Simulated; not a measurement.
A relaxation computed with an electronic-structure code, from input to last step.

```yaml
crystal:
  lattice:
    - [2.9100284435, 0.0, 0.0]
    - [0.0, 2.9100284435, 0.0]
    - [0.0, 0.0, 3.3260758844]
  atoms:
    - { symbol: Zn, position: [0.5, 0.5, 0.5] }
    - { symbol: Pd, position: [0.0, 0.0, 0.0] }
basis:
  ecutwfc: 420
kpoints:
  mp_grid: { grid: [14, 14, 12] }
hamiltonian:
  xc: pbesol
scf:
  occupations: { method: gaussian, width: 0.1 }
output:
  forces: true
  stress: true
  eigenvalues: true
relax:
  adjacent_minimum: "off"
  f_tol: 0.008
  max_steps: 40
  cell: { stress_tol: 0.015, fix: [a, b, gamma] }
```

```bash
dft run input.yaml --threads 1 --pin off --max-ram 1331MiB --backend cpu --events-out ev --progress --plain --runs-dir out
```

Theory: DFT PBEsol, scalar-relativistic, plane waves, PAW.

Of 5 frames 5 are shown, positions in Å and forces in eV/Å; the SCF threshold varies from step to step. Steps run on the plane waves of an earlier cell, with a Pulay correction in the pressure. The basis is chosen afresh for the last frame, the zero of the energies, and at times for earlier ones too; energy and pressure step there, also at an unchanged geometry.

```xyz
2
Lattice="2.9100 0.0000 0.0000 0.0000 2.9100 0.0000 0.0000 0.0000 3.3261" Properties=species:S:1:pos:R:3:forces:R:3 pbc="T T T" step=1 free_energy_over_end_meV_per_atom=2.60 pressure_GPa=-4.39
Zn    1.4550    1.4550    1.6630    0.0000    0.0000    0.0000
Pd    0.0000    0.0000    0.0000    0.0000    0.0000    0.0000
2
Lattice="2.9100 0.0000 0.0000 0.0000 2.9100 0.0000 0.0000 0.0000 3.2774" Properties=species:S:1:pos:R:3:forces:R:3 pbc="T T T" step=2 free_energy_over_end_meV_per_atom=-0.02 pressure_GPa=-2.19
Zn    1.4550    1.4550    1.6387    0.0000    0.0000    0.0000
Pd    0.0000    0.0000    0.0000    0.0000    0.0000    0.0000
2
Lattice="2.9100 0.0000 0.0000 0.0000 2.9100 0.0000 0.0000 0.0000 3.2659" Properties=species:S:1:pos:R:3:forces:R:3 pbc="T T T" step=3 free_energy_over_end_meV_per_atom=-0.14 pressure_GPa=-1.64
Zn    1.4550    1.4550    1.6329    0.0000    0.0000    0.0000
Pd    0.0000    0.0000    0.0000    0.0000    0.0000    0.0000
2
Lattice="2.9100 0.0000 0.0000 0.0000 2.9100 0.0000 0.0000 0.0000 3.2664" Properties=species:S:1:pos:R:3:forces:R:3 pbc="T T T" step=4 free_energy_over_end_meV_per_atom=-0.14 pressure_GPa=-1.66
Zn    1.4550    1.4550    1.6332    0.0000    0.0000    0.0000
Pd    0.0000    0.0000    0.0000    0.0000    0.0000    0.0000
2
Lattice="2.9100 0.0000 0.0000 0.0000 2.9100 0.0000 0.0000 0.0000 3.2664" Properties=species:S:1:pos:R:3:forces:R:3 pbc="T T T" step=5 free_energy_over_end_meV_per_atom=0.00 pressure_GPa=-1.66
Zn    1.4550    1.4550    1.6332    0.0000    0.0000    0.0000
Pd    0.0000    0.0000    0.0000    0.0000    0.0000    0.0000
```

Cost: the PBEsol cell relaxation behind this (2 atoms in its input) took 42 s of wall time on one thread (processor not recorded). The program was a development build.
